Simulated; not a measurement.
# An elastic constant from a strain scan in HCl

The calculation used DFT PBE+D3(BJ), scalar-relativistic, plane waves, PAW. Settings: plane waves to 420 eV, k-mesh 6×6×6 (Γ-centred), Gaussian smearing 0.05 eV. No spin polarisation. Energies are free energies at this smearing, counted from the undisturbed cell; pressure is positive in compression.

Zero of the scan (relaxed at this level; it needn't be the usual structure):

```
H Cl
1.0
     3.03966   -2.50078    0.00000
     3.03966    2.50078    0.00000
     0.00000    0.00000    5.09356
H Cl
2 2
Direct
  0.94477 0.05523 0.82008
  0.05523 0.94477 0.32008
  0.76446 0.23554 0.00992
  0.23554 0.76446 0.50992
```

The cell is strained by ε times the Voigt pattern (1, -1, 0, 0, 0, 0) (xx, yy, zz, yz, xz, xy; engineering shear) with fractional coordinates fixed. The cell holds 4 atoms in V0 = 77.44 Å³. The stress column is τ = (1/V0) dE/dε, got from the stress tensor σ (compression positive) at each point as −det(1 + εP) σ : P(1 + εP)⁻¹, with P the pattern as a tensor.

```
      ε  ΔE (meV/atom)  τ (GPa)
-0.0300          3.296   -1.778
-0.0200          1.492   -1.203
-0.0100          0.393   -0.620
 0.0000          0.000   -0.028
 0.0100          0.325    0.572
 0.0200          1.385    1.182
 0.0300          3.189    1.801
 0.0350          4.368    2.113
 0.0400              ?        ?
```

Task: Which combination of elastic constants does this scan measure, and how large is it?

Result: For small ε, τ = τ0 + Kε with K = pᵀCp, which for this pattern is C11 + C22 − 2 C12 in the Cartesian frame shown. The parabola through τ at ε = -0.0100, 0 and 0.0100 has slope K = 60 GPa at zero. The energies per cell, E = NΔE, of the same two points give K = 2[E(ε₊)/ε₊ − E(ε₋)/ε₋]/[(ε₊ − ε₋)V0] = 59 GPa, in agreement. These are clamped-ion values.

Task: Predict the withheld row at ε = 0.0400 from the harmonic law, and compare.

Result: ΔE = V0(τ0 ε + Kε²/2)/N = 5.627 meV/atom and τ = 2.36 GPa. The calculation gives 5.743 meV/atom and 2.43 GPa, a miss of 2.1 % of the harmonic energy, so the harmonic law still holds here.

Forces appear on the atoms along this scan, and letting them relax would lower the energy and soften the response.

Run times: 9 of the runs behind this (PBE+D3(BJ) single point; inputs of 4 atoms) took 5.1 to 5.2 s of wall time each (median 5.1 s), on one thread (processor not recorded). The program was a development build.
